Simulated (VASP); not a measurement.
# SiC (Moissanite 3C) (F-43m) in VASP: a series of runs, part 3 of 3

VASP 6.6.1. The steps go on from the part before.

**5. Relaxation of cell and atoms, PBEsol**

The input, INCAR:

```
  PREC = Accurate
  ENCUT = 600
  EDIFF = 1E-6
  ISMEAR = -1
  SIGMA = 0.05
  LREAL = False
  LASPH = True
  NELM = 60
  ALGO = Normal
  ISIF = 3
  LWAVE = False
  LCHARG = False
  GGA = PS
  IBRION = 2
  NSW = 40
  EDIFFG = -0.01
```

The input, KPOINTS:

```
Automatic mesh
0
Gamma
  10 10 10
```

The input, POSCAR:

```
SiC
1.0
    0.0000000000      2.1790000000      2.1790000000
    2.1790000000      0.0000000000      2.1790000000
    2.1790000000      2.1790000000      0.0000000000
Si C
1 1
Direct
    0.0000000000      0.0000000000      0.0000000000
    0.7500000000      0.7500000000      0.7500000000
```

Potentials or basis: VASP PAW PBE potentials, release 64 (Si, C).

Command:

```console
cat potpaw_PBE.64/Si/POTCAR potpaw_PBE.64/C/POTCAR > POTCAR
mpirun -np 1 vasp_std > vasp.out
```

OUTCAR:

```text
PREC = Accurate
   ENCUT = 600
   EDIFF = 1E-6
   ISMEAR = -1
   LREAL = False
   LASPH = True
   NELM = 60
   ISIF = 3
   GGA = PS
   IBRION = 2
   NSW = 40
   EDIFFG = -0.01

 ion  position               nearest neighbor table
   1  0.000  0.000  0.000-   2 1.89   2 1.89   2 1.89   2 1.89
   2  0.750  0.750  0.750-   1 1.89   1 1.89   1 1.89   1 1.89

  LATTYP: Found a face centered cubic cell.
 ALAT       =     4.3580000000

  Lattice vectors:

 A1 = (   0.0000000000,   2.1790000000,   2.1790000000)
 A2 = (   2.1790000000,   0.0000000000,   2.1790000000)
 A3 = (   2.1790000000,   2.1790000000,   0.0000000000)

Analysis of symmetry for initial positions (statically):
=====================================================================
 Subroutine PRICEL returns:
 Original cell was already a primitive cell.

 Routine SETGRP: Setting up the symmetry group for a
 face centered cubic supercell.

 Subroutine GETGRP returns: Found 24 space group operations
 (whereof 24 operations were pure point group operations)
 out of a pool of 48 trial point group operations.

[... 168 lines left out ...]
 fundamental gap:      1.2342831341
 Fermi energy:         8.6924817894

 k-point     1 :       0.0000    0.0000    0.0000
  band No.  band energies     occupation
      1      -7.3681      2.00000
      2       8.0559      1.99999
      3       8.0559      1.99999
      4       8.0559      1.99999
      5      14.2427      0.00000
      6      15.2991      0.00000
      7      15.2991      0.00000
      8      15.2991      0.00000
[... 243 lines left out ...]
 k-point    24 :       0.4000    0.3000    0.0000
  band No.  band energies     occupation
      1      -4.2085      2.00000
      2       2.4698      2.00000
      3       4.8720      2.00000
      4       5.4097      2.00000
      5      10.8127      0.00000
      6      13.5681      0.00000
      7      19.6090      0.00000
      8      19.9187      0.00000

 [... further k-points ...]

------------------------ aborting loop because EDIFF is reached ----------------------------------------

  FORCE on cell =-STRESS in cart. coord.  units (eV):
  Direction    XX          YY          ZZ          XY          YZ          ZX
  --------------------------------------------------------------------------------------
  -------------------------------------------------------------------------------------
  Total        0.0058199      0.0058199      0.0058199      0.0000000      0.0000000     -0.0000000
  in kB        0.4506313      0.4506313      0.4506313      0.0000000      0.0000000     -0.0000000
  external PRESSURE =       0.4506313 kB  Pullay stress =       0.0000000 kB

 VOLUME and BASIS-vectors are now :
 -----------------------------------------------------------------------------
  energy-cutoff  :      600.00
  volume of cell :       20.69
      direct lattice vectors                 reciprocal lattice vectors
     0.000000000  2.179000000  2.179000000    -0.229463056  0.229463056  0.229463056
     2.179000000  0.000000000  2.179000000     0.229463056 -0.229463056  0.229463056
     2.179000000  2.179000000  0.000000000     0.229463056  0.229463056 -0.229463056

 POSITION                                       TOTAL-FORCE (eV/Angst)
 -----------------------------------------------------------------------------------
      0.00000      0.00000      0.00000         0.000000      0.000000      0.000000
      3.26850      3.26850      3.26850        -0.000000     -0.000000     -0.000000
 -----------------------------------------------------------------------------------
    total drift:                                0.000000      0.000000      0.000000

  FREE ENERGIE OF THE ION-ELECTRON SYSTEM (eV)
  ---------------------------------------------------
  free  energy   TOTEN  =       -15.9161082052 eV

  energy  without entropy=      -15.9161081515  energy(sigma->0) =      -15.91610818

 reached required accuracy - stopping structural energy minimisation
```

CONTCAR:

```text
SiC
   1.00000000000000
     0.0000000000000000    2.1789999999999998    2.1789999999999998
     2.1789999999999998    0.0000000000000000    2.1789999999999998
     2.1789999999999998    2.1789999999999998    0.0000000000000000
  Si              C
     1     1
Direct
     0.0000000000000000    0.0000000000000000    0.0000000000000000
     0.7500000000000000    0.7500000000000000    0.7500000000000000

  0.00000000E+00  0.00000000E+00  0.00000000E+00
  0.00000000E+00  0.00000000E+00  0.00000000E+00
```

Hardware: 1 thread of Intel Xeon Platinum 8375C at 2.90GHz (Ice Lake), shared host.

Results:

```yaml
Free_energy: -15.9161 eV
Pressure_after_relaxing: 0.0 GPa
Band_gap_on_the_k_mesh: 1.23 eV, indirect (least direct gap 4.44 eV)
```

Final structure:
```
Si C
1.0
     0.00000    2.17900    2.17900
     2.17900    0.00000    2.17900
     2.17900    2.17900    0.00000
Si C
1 1
Direct
  0.00000 0.00000 0.00000
  0.75000 0.75000 0.75000
```

Levels at points of the mesh, in eV from the valence-band top:
| k point | band 1 | band 2 | band 3 | band 4 | band 5 | band 6 | band 7 | band 8 |
| --- | --- | --- | --- | --- | --- | --- | --- | --- |
| (0.00, 0.00, 0.00) | -15.42 | 0.00 | 0.00 | 0.00 | 6.19 | 7.24 | 7.24 | 7.24 |
| (0.50, 0.00, 0.00) | -11.82 | -8.60 | -1.06 | -1.06 | 5.37 | 7.14 | 7.14 | 9.92 |
| (0.50, 0.50, 0.00) | -10.36 | -7.83 | -3.21 | -3.21 | 1.23 | 4.20 | 13.95 | 13.95 |

Caveat: the relaxation stopped at its first step, so nothing moved; the PAW data sets were made with another functional, which shifts forces and pressure a little. A k mesh can miss the band edges.

**6. Relaxation of cell and atoms, RPBE**

The input, INCAR:

```
ALGO = Normal
EDIFF = 1E-6
EDIFFG = -0.005
ENCUT = 600
GGA = RP
IBRION = 2
ISIF = 3
ISMEAR = -1
LASPH = True
LCHARG = False
LREAL = False
LWAVE = False
NELM = 80
NSW = 60
PREC = Accurate
SIGMA = 0.05
```

The input, KPOINTS:

```
k-points
0
Gamma
  10 10 10
```

POSCAR is that of step 5.

Potentials or basis: VASP PAW PBE potentials, release 64 (Si, C).

Command:

```console
cat potpaw_PBE.64/Si/POTCAR potpaw_PBE.64/C/POTCAR > POTCAR
mpirun -np 1 vasp_std > vasp.out
```

The run converged. Its results:

* Free energy: -14.3259 eV
* Relaxed volume: 10.63 Å³/atom
* Relaxed cell: a = 3.110 Å, b = 3.110 Å, c = 3.110 Å, α = 60.00°, β = 60.00°, γ = 60.00°
* Space group after relaxing (to 0.05 Å): F-43m (No. 216)
* Energy gained by relaxing: 5.1 meV/atom
* Ionic steps: 3
* Pressure after relaxing: 0.0 GPa
* Band gap on the k mesh: 1.39 eV, indirect (least direct gap 4.51 eV)

Step by step:
```
step  energy change (eV)  largest force (eV/Å)  pressure (GPa)  volume (Å³)
   1              0.0000                0.0000            5.87        20.69
   2             -0.0001                0.0000           -5.31        21.85
   3             -0.0101                0.0000            0.00        21.26
```

Final structure:
```yaml
crystal:
  lattice:
    - [0.00000, 2.19878, 2.19878]
    - [2.19878, 0.00000, 2.19878]
    - [2.19878, 2.19878, 0.00000]
  atoms:
    - { symbol: Si, position: [0.00000, 0.00000, 0.00000] }
    - { symbol: C, position: [0.75000, 0.75000, 0.75000] }
```

Levels at points of the mesh, in eV from the valence-band top:
| k point | band 2 | band 3 | band 4 | band 5 | band 6 | band 7 |
| --- | --- | --- | --- | --- | --- | --- |
| (0.00, 0.00, 0.00) | 0.00 | 0.00 | 0.00 | 5.93 | 7.17 | 7.17 |
| (0.50, 0.00, 0.00) | -8.37 | -1.04 | -1.04 | 5.23 | 7.14 | 7.14 |
| (0.50, 0.50, 0.00) | -7.68 | -3.12 | -3.12 | 1.39 | 4.29 | 13.79 |

Caveat: the PAW data sets were made with another functional, which shifts forces and pressure a little.

**7. Overview**

```tsv
task	level	potentials or basis	cell	cutoff (eV)	smearing	gap on the mesh (eV)	pressure (GPa)	relaxed volume (Å³/atom)
single point	PBE	VASP PAW PBE potentials, release 64 (Si, C)	as given	520	gaussian 0.011 eV	1.36	3.2	-
relaxation of cell and atoms	PBE	VASP PAW PBE potentials, release 64 (Si, C)	relaxed	600	fermi-dirac 0.05 eV	1.37	0.0	10.49
relaxation of cell and atoms	LDA	VASP PAW LDA potentials, release 64 (Si, C)	relaxed	600	fermi-dirac 0.05 eV	1.29	0.0	10.15
relaxation of cell and atoms	PBEsol	VASP PAW PBE potentials, release 64 (Si, C)	relaxed	600	fermi-dirac 0.05 eV	1.23	0.0	-
relaxation of cell and atoms	RPBE	VASP PAW PBE potentials, release 64 (Si, C)	relaxed	600	fermi-dirac 0.05 eV	1.39	0.0	10.63
```

Alike in all rows: no spin polarisation; k mesh 10 × 10 × 10.

Caveats: the PAW data sets were made with another functional, which shifts forces and pressure a little (some runs); the relaxation stopped at its first step, so nothing moved (some runs).

Total energies depend on the potentials used, so only differences within one code and one set of settings carry meaning.

**8. Against experiment**

Step 2. Against the measured gap of SiC, 2.4 eV (indirect; quoted in “Insight into the structural, elastic and electronic properties of a new orthorhombic 6O-SiC polytype”, 2020, pmc:7200658), the calculated 1.36 eV is off by -1.04 eV. The value is that of PBE on a finite k mesh, which can miss the band edges, without temperature or zero-point motion. Semilocal functionals fall short of measured gaps as a rule.
